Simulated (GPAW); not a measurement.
# PbO (Litharge) (P4/nmm) in GPAW: settings compared

The runs below take PbO (Litharge) through G0W0 quasiparticle levels, dielectric tensor, with PBE, LDA.

All numbers are computed with GPAW 26.7.0; they aren't measurements. Logs are shortened: lines on timing, memory, paths and dates and some standing lists are left out, and cuts for length are marked. The log counts tension as positive stress, the text compression.

## (1) The crystal as given

Symmetry: P4/nmm, No. 129, tetragonal system. Conventional cell: a = 3.990 Å, b = 3.990 Å, c = 5.010 Å, α = 90.00°, β = 90.00°, γ = 90.00°. Around Pb (site symmetry 4mm) lie 4 O at 2.33 Å. O (site symmetry -4m2) has 4 Pb at 2.33 Å as nearest neighbours.

## (2) G0W0 quasiparticle levels, PBE

Contents of run.py:

```python
import json
import numpy as np
from ase import Atoms
from ase.dft.bandgap import bandgap
from ase.io import write
from gpaw import GPAW, PW
from gpaw.response.g0w0 import G0W0

atoms = Atoms(['Pb', 'Pb', 'O', 'O'],
              cell=[[3.99, 0.0, 0.0],
                    [0.0, 3.99, 0.0],
                    [0.0, 0.0, 5.01]],
              scaled_positions=[[0.5, 0.0, 0.76],
                                [0.0, 0.5, 0.24],
                                [0.5, 0.5, 0.0],
                                [0.0, 0.0, 0.0]],
              pbc=True)

calc = GPAW(mode=PW(600),
            xc='PBE',
            kpts={'size': (2, 2, 2), 'gamma': True},
            occupations={'name': 'fermi-dirac', 'width': 0.001},
            nbands=33,
            convergence={'density': 1e-06},
            symmetry={'point_group': False},
            maxiter=150,
            txt='gpaw.txt')
atoms.calc = calc
energy = atoms.get_potential_energy()
calc.write('gs.gpw')
write('result.traj', atoms)
print(f'Energy: {energy:.6f} eV')
print('Fermi level:', round(calc.get_fermi_level(), 4), 'eV')
print(f'Gap: {bandgap(calc)[0]:.4f} eV, direct: {bandgap(calc, direct=True)[0]:.4f} eV')

calc.diagonalize_full_hamiltonian(nbands=242)
calc.write('full.gpw', mode='all')

ibz = calc.get_ibz_k_points()
gap, vbm, cbm = bandgap(calc, output=None)
gap, direct, _ = bandgap(calc, direct=True, output=None)
gamma = int(np.abs(ibz).sum(1).argmin())
kpts = sorted({gamma, vbm[1], cbm[1], direct[1]})
gw = G0W0(calc='full.gpw',
          filename='gw',
          ecut=120,
          ecut_extrapolation=True,
          relbands=(-2, 2),
          kpts=kpts,
          integrate_gamma='WS',
          ppa=True)
gw.calculate()
results = {mode: {key: np.asarray(r[key]).tolist() for key in ['f', 'eps', 'vxc', 'exx', 'sigma', 'Z', 'qp', 'sigma_eskn']}
           for mode, r in gw.all_results.items()}
json.dump({'kpts': ibz[kpts].tolist(), 'results': results}, open('gw.json', 'w'))
for mode, r in results.items():
    f, qp = np.array(r['f']), np.array(r['qp'])
    print(mode, 'quasiparticle energies (eV):')
    print(qp.round(3))
    print(mode, 'gap:', round(qp[f < 0.5].min() - qp[f > 0.5].max(), 4), 'eV')
```

Potentials or basis: GPAW PAW data sets (gpaw-data 1.2.1), pw.

The run is started by

```bash
$ OMP_NUM_THREADS=1 python run.py
```

gpaw.txt:

```text
__  _  _
 | _ |_)|_||  |
 |__||  | ||/\| - 26.7.0

Input parameters:
  mode=PW(ecut=600.0),
  convergence={'density': 1e-06},
  kpts=MonkhorstPack(size=(2, 2, 2), gamma=True),
  maxiter=150,
  nbands=33,
  occupations=Occupations(name='fermi-dirac', width=0.001),
  symmetry=Symmetry(point_group=False),
  xc=XC(name='PBE')

Diagonalizing LCAO Hamiltonian
Converting LCAO to pw mode
   .---------.
  /|         |
 * |         |
 | |  Pb     |
 | |         |
 | |         |
 |Pb---------.
 |/    O    /
 O---------*

Atoms  # Å, Bohr magnetons
|   | symbol |        x |        y |        z |    initial magnetic moments |
|---|--------|----------|----------|----------|-----------------------------|
| 0 |     Pb | 1.995000 | 0.000000 | 3.807600 | ( 0.0000,  0.0000,  0.0000) |
| 1 |     Pb | 0.000000 | 1.995000 | 1.202400 | ( 0.0000,  0.0000,  0.0000) |
| 2 |      O | 1.995000 | 1.995000 | 0.000000 | ( 0.0000,  0.0000,  0.0000) |
| 3 |      O | 0.000000 | 0.000000 | 0.000000 | ( 0.0000,  0.0000,  0.0000) |

Unit cell  # Å
| periodic |        x |        y |        z |  lengths |    angles |
|----------|----------|----------|----------|----------|-----------|
|      yes | 3.990000 | 0.000000 | 0.000000 | 3.990000 | 90.000000 |
|      yes | 0.000000 | 3.990000 | 0.000000 | 3.990000 | 90.000000 |
|      yes | 0.000000 | 0.000000 | 5.010000 | 5.010000 | 90.000000 |

Number of symmetries: 1
Symmetry operations  # r_c * U_cc + t_c -> r_c
|   | kind |            matrix            |
|---|------|------------------------------|
| 0 |  E   |  1, 0, 0,  0, 1, 0,  0, 0, 1 |

BZ-sampling:
  Number of BZ points: 8
  Number of IBZ points: 8

  Monkhorst-Pack size: [2, 2, 2]
  Monkhorst-Pack shift: [0.25, 0.25, 0.25]

K-points  # in reciprocal-cell coordinates
|   |                                coordinates |     weight |
|---|--------------------------------------------|------------|
| 0 | (  0.00000000,   0.00000000,   0.00000000) | 0.12500000 |
| 1 | (  0.00000000,   0.00000000,   0.50000000) | 0.12500000 |
| 2 | (  0.00000000,   0.50000000,   0.00000000) | 0.12500000 |
| 3 | (  0.00000000,   0.50000000,   0.50000000) | 0.12500000 |
| 4 | (  0.50000000,   0.00000000,   0.00000000) | 0.12500000 |
| 5 | (  0.50000000,   0.00000000,   0.50000000) | 0.12500000 |
| 6 | (  0.50000000,   0.50000000,   0.00000000) | 0.12500000 |
| 7 | (  0.50000000,   0.50000000,   0.50000000) | 0.12500000 |

Plane wave coefficients: 2680
Cutoff: 600.0 eV

Spin-components: 1 (collinear spins)
Bands:           33
Projectors:      22
Spin-degeneracy: 2
Datatype:        complex128

Parallelization:
  kpt:    1
  domain: 1
  band:   1

Density:
  Valence electrons: 40.0
  Components: 1
  Grid points: [24 24 30]
  Charge: 0.0  # |e|

Potential:
  Grid points: [24 24 30]

species:
  Pb:
    name:    Lead
    Z:       82.0
    valence: 14
    core:    68
    charge:  0.0  # [|e|]
    compensation charges:
      type: gauss
      rc: 0.38  # [Å]
      lmax: 2
    cutoffs:
      filter: 2.36  # [Å]
      core: 2.43  # [Å]
    projectors
    | kind |    occ | energy [eV] | rcut [Å] |
    |------|--------|-------------|----------|
    |   6s |  2.000 |     -11.969 |    1.259 |
    |   6p |  2.000 |      -3.506 |    1.275 |
    |   5d | 10.000 |     -21.211 |    1.217 |
    |    s |        |      15.243 |    1.259 |
    |    p |        |      23.705 |    1.275 |
    |    d |        |       6.001 |    1.217 |

    Using partial waves for Pb as LCAO basis

  O:
    name:    Oxygen
    Z:       8.0
    valence: 6
    core:    2
    charge:  0.0  # [|e|]
    compensation charges:
      type: gauss
      rc: 0.21  # [Å]
      lmax: 2
    cutoffs:
      filter: 1.17  # [Å]
      core: 0.83  # [Å]
    projectors
    | kind |    occ | energy [eV] | rcut [Å] |
    |------|--------|-------------|----------|
    |   2s |  2.000 |     -23.961 |    0.688 |
    |   2p |  4.000 |      -9.029 |    0.598 |
    |    s |        |       3.251 |    0.688 |
    |    p |        |      18.182 |    0.598 |
    |    d |        |       0.000 |    0.619 |

    Using partial waves for O as LCAO basis

Reference energy: -1138630.631331  # eV

eigensolver:
  PPCG
  Converge bands: occupied
  niter=2

density mixing:
  MSR1-Mixer
  Pratt-step length: 0.05
  Maximum mixing coefficient: 0.75
  Old densities: 10
  SVD Regularization: 0.005
  Good broyden scale: 1.0
  Trust region scale: 1.0
  Backstep threshold: 4.0
  History deletion threshold: 6.0
  Fourier metric: weight=20.0, sigma=0.015

occupation numbers:
  Fermi-Dirac:
    width: 0.0010  # eV

poisson solver:
  ecut: 4800.0  # eV

xc functional:
  name: PBE with 2 nearest neighbor stencil

convergence criteria:
- Maximum integral of absolute [dens]ity change: 1e-06 electrons / valence electron
- Maximum [total energy] change in last 3 cyles: 0.0005 eV / valence electron
- Maximum integral of absolute [eigenst]ate change: 4e-08 eV^2 / valence electron
maximum number of iterations: 150

SCF iterations
|iter     | |      energy | eigst |  dens |
|---------|-|-------------|-------|-------|
|iter:   1| |  -26.328697 | +0.06 |       |
|iter:   2| |  -24.968280 | -1.26 | -0.97 |
|iter:   3| |  -22.288234 | -0.64 | -1.03 |
|iter:   4| |  -22.262063 | -2.71 | -1.51 |
|iter:   5| |  -22.259551 | -2.65 | -1.72 |
|iter:   6| |  -22.259936c| -3.88 | -2.60 |
|iter:   7| |  -22.260149c| -4.92 | -3.01 |
|iter:   8| |  -22.260108c| -5.08 | -3.38 |
|iter:   9| |  -22.260108c| -6.57 | -3.83 |
|iter:  10| |  -22.260109c| -7.33 | -4.47 |
|iter:  11| |  -22.260109c| -7.51c| -4.78 |
|iter:  12| |  -22.260109c| -8.11c| -5.62 |
|iter:  13| |  -22.260109c| -8.56c| -6.37c|

Converged in 13 steps
Energy contributions relative to reference atoms: (reference = -1138630.631331)

Energy contributions:
  Kinetic:          42.181119
  Coulomb:         -40.962178
  Zero:              0.041433
  External:          0.000000
  Xc:              -23.520483
  Entropy:          -0.000000
  Spinorbit:         0.000000
  ----------------------------
  Free energy:     -22.260109
  Extrapolated:    -22.260109

dipole moment: (-27.943072, -27.943072, -28.190782)  # |e|*Ang

Fermi level: 5.671
Eigenvalues  # (at kpt = [0.000, 0.000, 0.000])
| band index |      eig [eV] | occ [0-2] |
|------------|---------------|-----------|
|          0 |       -12.620 |     2.000 |
|        ... |               |           |
|         12 |        -1.459 |     2.000 |
|         13 |        -1.085 |     2.000 |
|         14 |         1.450 |     2.000 |
|         15 |         1.450 |     2.000 |
|         16 |         3.957 |     2.000 |
|         17 |         4.048 |     2.000 |
[... 8 lines left out ...]
|         26 |        13.062 |     0.000 |
|         27 |        13.658 |     0.000 |
|        ... |               |           |
|         32 |        21.707 |     0.000 |

Gap: 1.110 eV
Transition (v -> c):
  (s=0, k=0, n=19, [0.00, 0.00, 0.00]) -> (s=0, k=6, n=20, [0.50, 0.50, 0.00])
Direct/indirect transitions are different
Direct gap: 2.086 eV
Transition at: (s=0, k=6, n=19, [0.50, 0.50, 0.00])
# Writing to gs.gpw (mode='')

Matrix size: 2680x2680
# Writing to full.gpw (mode='all')
```

Run time: 9.4 min. Hardware: 1 thread of Intel Xeon at 2.50GHz (Skylake/Cascade Lake), shared host; peak memory 0.88 GiB.

The run converged, but some of its settings lie outside the range that counts as converged, so its numbers aren't taken as properties of the crystal.

What came out:

* Free energy: -22.2601 eV
* Band gap on the k mesh, mean-field level: 1.11 eV, indirect (least direct gap 2.09 eV)
* Quasiparticle gap: 1.41 eV
* Least direct quasiparticle gap: 2.33 eV

Caveat: the k mesh is coarse (spacing up to 0.79 Å⁻¹), so the values aren't converged; the quasiparticle gap is taken among the few k points that were corrected; the k mesh is too small for a converged quasiparticle gap; the long-wavelength limit can be off by a per cent or two; spin-orbit coupling is left out, which as a rule narrows the gap of such compounds by several tenths of an eV.

## (3) G0W0 quasiparticle levels, LDA

run.py: that of step 2 with these lines changed.

```diff
@@ -19,3 +19,3 @@
 calc = GPAW(mode=PW(600),
-            xc='PBE',
+            xc='LDA',
             kpts={'size': (2, 2, 2), 'gamma': True},
```

Potentials or basis: the program's PAW data sets (release 1.2.1) made for this functional, pw.

The run is started by

```bash
$ OMP_NUM_THREADS=1 python run.py
```

gpaw.txt:

```text
__  _  _
 | _ |_)|_||  |
 |__||  | ||/\| - 26.7.0

Input parameters:
  mode=PW(ecut=600.0),
  convergence={'density': 1e-06},
  kpts=MonkhorstPack(size=(2, 2, 2), gamma=True),
  maxiter=150,
  nbands=33,
  occupations=Occupations(name='fermi-dirac', width=0.001),
  symmetry=Symmetry(point_group=False),
  xc=XC(name='LDA')

Diagonalizing LCAO Hamiltonian
Converting LCAO to pw mode
   .---------.
  /|         |
 * |         |
 | |  Pb     |
 | |         |
 | |         |
 |Pb---------.
 |/    O    /
 O---------*

Atoms  # Å, Bohr magnetons
|   | symbol |        x |        y |        z |    initial magnetic moments |
|---|--------|----------|----------|----------|-----------------------------|
[... 150 lines left out ...]
|iter:   3| |  -25.312029 | -0.72 | -1.05 |
|iter:   4| |  -25.262602 | -2.83 | -1.52 |
|iter:   5| |  -25.239524 | -2.89 | -1.74 |
|iter:   6| |  -25.239364 | -3.96 | -2.67 |
|iter:   7| |  -25.239423c| -5.18 | -3.08 |
|iter:   8| |  -25.239403c| -5.38 | -3.58 |
|iter:   9| |  -25.239402c| -6.60 | -3.96 |
|iter:  10| |  -25.239402c| -7.56c| -4.56 |
|iter:  11| |  -25.239402c| -7.79c| -4.86 |
|iter:  12| |  -25.239402c| -8.28c| -5.64 |
|iter:  13| |  -25.239402c| -8.85c| -6.28c|

Converged in 13 steps
Energy contributions relative to reference atoms: (reference = -1137997.683398)

Energy contributions:
  Kinetic:          31.182054
  Coulomb:         -31.170852
  Zero:             -0.014182
  External:          0.000000
  Xc:              -25.236421
  Entropy:          -0.000000
  Spinorbit:         0.000000
  ----------------------------
  Free energy:     -25.239402
  Extrapolated:    -25.239402

dipole moment: (-27.991066, -27.991066, -28.129099)  # |e|*Ang

Fermi level: 5.250
Eigenvalues  # (at kpt = [0.000, 0.000, 0.000])
| band index |      eig [eV] | occ [0-2] |
|------------|---------------|-----------|
|          0 |       -12.783 |     2.000 |
|        ... |               |           |
|         12 |        -1.970 |     2.000 |
|         13 |        -1.502 |     2.000 |
|         14 |         1.005 |     2.000 |
|         15 |         1.005 |     2.000 |
|         16 |         3.557 |     2.000 |
|         17 |         3.640 |     2.000 |
[... 8 lines left out ...]
|         26 |        12.581 |     0.000 |
|         27 |        13.161 |     0.000 |
|        ... |               |           |
|         32 |        21.183 |     0.000 |

Gap: 1.080 eV
Transition (v -> c):
  (s=0, k=0, n=19, [0.00, 0.00, 0.00]) -> (s=0, k=6, n=20, [0.50, 0.50, 0.00])
Direct/indirect transitions are different
Direct gap: 2.012 eV
Transition at: (s=0, k=6, n=19, [0.50, 0.50, 0.00])
# Writing to gs.gpw (mode='')

Matrix size: 2680x2680
# Writing to full.gpw (mode='all')
```

gw.w.txt:

```text
FrequencyGridDescriptor(from 0.000+0.000j to 0.000+27.211j eV, 2 points)
FrequencyGridDescriptor(from 0.000+0.000j to 0.000+27.211j eV, 2 points)

BZ k-points: Symmetries present (total): 1

8 k-points: 2 x 2 x 2 Monkhorst-Pack grid + [1/4,1/4,1/4]
8 k-points in the irreducible part of the Brillouin zone
[... 147 lines left out ...]
  20   0.000   7.537 -14.472  -9.883  -3.940  -0.221   0.819   8.069
  21   0.000  10.615 -13.420  -8.283  -4.497  -0.166   0.858  11.163

k-point 1 (6): (0.500, 0.500, 0.000)                GW
band       f     eps     vxc     exx   sigma  dsigma       Z      qp
                                                                   GW
  18   1.000   4.263 -21.514 -26.166   4.370  -0.366   0.732   4.057
  19   1.000   4.263 -21.514 -26.166   4.370  -0.366   0.732   4.057
  20   0.000   6.275 -11.655  -7.748  -3.583  -0.224   0.817   6.540
  21   0.000   6.275 -11.655  -7.748  -3.583  -0.224   0.817   6.540
```

It took 9.6 min on 1 thread of Intel Xeon at 2.50GHz (Skylake/Cascade Lake), shared host; peak memory 0.88 GiB.

The run converged, but some of its settings lie outside the range that counts as converged, so its numbers aren't taken as properties of the crystal.

Results:

* Free energy: -25.2394 eV
* Band gap on the k mesh, mean-field level: 1.08 eV, indirect (least direct gap 2.01 eV)
* Quasiparticle gap: 1.50 eV
* Least direct quasiparticle gap: 2.48 eV

Caveat: the k mesh is coarse (spacing up to 0.79 Å⁻¹), so the values aren't converged; the quasiparticle gap is taken among the few k points that were corrected; the k mesh is too small for a converged quasiparticle gap; the long-wavelength limit can be off by a per cent or two; spin-orbit coupling is left out, which as a rule narrows the gap of such compounds by several tenths of an eV.

## (4) Dielectric tensor, PBE

This run uses another cell than the first one, of 18.74 Å³/atom, 0.940 times its volume.

Contents of run.py:

```python
import numpy as np
from ase import Atoms
from ase.dft.bandgap import bandgap
from ase.io import write
from gpaw import GPAW, PW
from gpaw.response.df import DielectricFunction

atoms = Atoms(['Pb', 'Pb', 'O', 'O'],
              cell=[[3.9085485738, 0.0, 0.0],
                    [0.0, 3.9085485738, 0.0],
                    [0.0, 0.0, 4.9077264047]],
              scaled_positions=[[0.5, 0.0, 0.76],
                                [0.0, 0.5, 0.24],
                                [0.5, 0.5, 0.0],
                                [0.0, 0.0, 0.0]],
              pbc=True)

calc = GPAW(mode=PW(650),
            xc='PBE',
            kpts={'size': (5, 5, 4), 'gamma': True},
            occupations={'name': 'fermi-dirac', 'width': 0.001},
            nbands=33,
            convergence={'density': 1e-06},
            maxiter=150,
            txt='gpaw.txt')
atoms.calc = calc
energy = atoms.get_potential_energy()
calc.write('gs.gpw')
write('result.traj', atoms)
print(f'Energy: {energy:.6f} eV')
print('Fermi level:', round(calc.get_fermi_level(), 4), 'eV')
print(f'Gap: {bandgap(calc)[0]:.4f} eV, direct: {bandgap(calc, direct=True)[0]:.4f} eV')

for size in [(6, 6, 5)]:
    name = 'x'.join(str(n) for n in size)
    dense = calc.fixed_density(kpts={'size': size, 'gamma': True},
                               nbands=66, convergence={'bands': 60, 'eigenstates': 1e-7},
                               update_fermi_level=True, txt=f'dense-{name}.txt')
    dense.write(f'{name}.gpw', mode='all')
    df = DielectricFunction(f'{name}.gpw', frequencies=np.array([0.0]), hilbert=False, eta=0.001,
                            ecut=80, nbands=60, intraband=False, txt=f'df-{name}.txt')
    for xc in ['RPA']:
        for direction in ['x', 'y', 'z', [0, 1, 1], [1, 0, 1], [1, 1, 0]]:
            e0, e = df.get_macroscopic_dielectric_constant(xc=xc, direction=direction)
            print(f'{name} {xc} {direction}: {e0:.4f} without, {e:.4f} with local fields')
```

Potentials or basis: GPAW PAW data sets (gpaw-data 1.2.1), pw.

The run is started by

```bash
$ OMP_NUM_THREADS=1 python run.py
```

gpaw.txt:

```text
__  _  _
 | _ |_)|_||  |
 |__||  | ||/\| - 26.7.0

Input parameters:
  mode=PW(ecut=650.0),
  convergence={'density': 1e-06},
  kpts=MonkhorstPack(size=(5, 5, 4), gamma=True),
  maxiter=150,
  nbands=33,
  occupations=Occupations(name='fermi-dirac', width=0.001),
  xc=XC(name='PBE')

Diagonalizing LCAO Hamiltonian
Converting LCAO to pw mode
   .---------.
  /|         |
 * |         |
 | |  Pb     |
 | |         |
 | |         |
 |Pb---------.
 |/    O    /
 O---------*

Atoms  # Å, Bohr magnetons
|   | symbol |        x |        y |        z |    initial magnetic moments |
[... 158 lines left out ...]
|iter     | |      energy | eigst |  dens |
|---------|-|-------------|-------|-------|
|iter:   1| |  -26.155101 | +0.06 |       |
|iter:   2| |  -24.849889 | -1.28 | -0.98 |
|iter:   3| |  -22.221189 | -0.68 | -1.04 |
|iter:   4| |  -22.195479 | -2.63 | -1.52 |
|iter:   5| |  -22.195585 | -2.69 | -1.75 |
|iter:   6| |  -22.196158c| -3.75 | -2.51 |
|iter:   7| |  -22.196329c| -4.98 | -3.04 |
|iter:   8| |  -22.196318c| -5.43 | -3.58 |
|iter:   9| |  -22.196317c| -6.43 | -3.87 |
|iter:  10| |  -22.196317c| -7.61c| -4.50 |
|iter:  11| |  -22.196317c| -7.64c| -4.82 |
|iter:  12| |  -22.196317c| -8.21c| -5.56 |
|iter:  13| |  -22.196317c| -8.62c| -6.34c|

Converged in 13 steps
Energy contributions relative to reference atoms: (reference = -1138630.631331)

Energy contributions:
  Kinetic:          54.160495
  Coulomb:         -50.848856
  Zero:              0.080932
  External:          0.000000
  Xc:              -25.588887
  Entropy:          -0.000000
  Spinorbit:         0.000000
  ----------------------------
  Free energy:     -22.196317
  Extrapolated:    -22.196317

dipole moment: (-27.365981, -27.365981, -27.590216)  # |e|*Ang

Fermi level: 6.642
Eigenvalues  # (at kpt = [0.000, 0.000, 0.000])
| band index |      eig [eV] | occ [0-2] |
|------------|---------------|-----------|
|          0 |       -12.472 |     2.000 |
|        ... |               |           |
|         12 |        -0.933 |     2.000 |
|         13 |        -0.411 |     2.000 |
|         14 |         1.755 |     2.000 |
|         15 |         1.755 |     2.000 |
|         16 |         4.459 |     2.000 |
|         17 |         4.500 |     2.000 |
[... 8 lines left out ...]
|         26 |        13.957 |     0.000 |
|         27 |        14.480 |     0.000 |
|        ... |               |           |
|         32 |        23.080 |     0.000 |

Gap: 1.490 eV
Transition (v -> c):
  (s=0, k=0, n=19, [0.00, 0.00, 0.00]) -> (s=0, k=15, n=20, [0.40, 0.40, 0.00])
Direct/indirect transitions are different
Direct gap: 2.509 eV
Transition at: (s=0, k=0, n=19, [0.00, 0.00, 0.00])
# Writing to gs.gpw (mode='')
```

stdout:

```text
Energy: -22.196317 eV
Fermi level: 6.6422 eV
Gap: 1.4896 eV, direct: 2.5093 eV
6x6x5 RPA x: 7.2284 without, 6.5228 with local fields
6x6x5 RPA y: 7.2284 without, 6.5228 with local fields
6x6x5 RPA z: 6.5635 without, 6.0123 with local fields
6x6x5 RPA [0, 1, 1]: 6.8960 without, 6.2676 with local fields
6x6x5 RPA [1, 0, 1]: 6.8960 without, 6.2676 with local fields
6x6x5 RPA [1, 1, 0]: 7.2284 without, 6.5228 with local fields
```

Run time: 5.8 min. Hardware: 1 thread of Intel Xeon at 2.50GHz (Skylake/Cascade Lake), shared host; peak memory 0.47 GiB.

Results:

```yaml
Free_energy: -22.1963 eV
Band_gap_on_the_k_mesh: 1.49 eV, indirect (least direct gap 2.51 eV)
Electronic_dielectric_tensor_diagonal: 6.52, 6.52, 6.01
```

Electronic dielectric tensor:
```
6.52 0.00 0.00
0.00 6.52 0.00
0.00 0.00 6.01
```

Caveat: the long-wavelength limit can be off by a per cent or two; spin-orbit coupling is left out, which as a rule narrows the gap of such compounds by several tenths of an eV; an odd mesh through Γ misses points on the zone boundary, where band edges often lie.
